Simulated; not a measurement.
**Li$_{2}$CN$_{2}$: a fit and a missing row**

Li$_{2}$CN$_{2}$, I4/mmm, a = 3.656 Å, c = 8.704 Å. The structure is a COD entry; whether it is the stable form wasn't checked. The program: r2SCAN, PAW, 500 eV, Γ-centred 10×10×10 mesh on 5 atoms, Gaussian smearing 0.02 eV; no spin polarisation. Shape and atoms are relaxed at each volume; pressure is positive in compression.

```
V (Å³/atom) P (GPa)
     10.938     3.36
     11.287     1.58
     11.636     0.00
     11.985        ?
     12.334    -2.51
```

**Question.** Take V0 = 11.636 Å³/atom, fit the third-order Birch–Murnaghan form to the other rows, and predict the missing pressure.

**Answer.** With the Eulerian strain f = ½[(V0/V)^(2/3) − 1] and y = P/[3f(1 + 2f)^(5/2)], the form is the line y = B0 + 1.5 B0 (B0′ − 4) f. Rows (f, y): 0.02105, 48.0; 0.01025, 48.8; -0.01905, 48.4. Means f = 0.004083, y = 48.400; Σ(Δf)² = 0.0008610, ΣΔfΔy = -0.004320; the slope is their ratio. y = 48.42 − 5.017 f GPa, so B0 = 48.4 GPa and B0′ = 4 + 2 × (-5.017)/(3 × 48.42) = 3.93. At V = 11.985, f = -0.00975, y = 48.47 and P = -1.35 GPa. The run gave -1.35 GPa, the same to the digits shown.

Wall-clock times with 5 atoms in the input, where recorded: r2SCAN fixed-volume relaxation (4 runs), 29 to 33 s each; r2SCAN cell relaxation, 43 s. They ran on one thread (processor not recorded). The times give a sense of scale, and aren't a controlled comparison. The program was a development build.
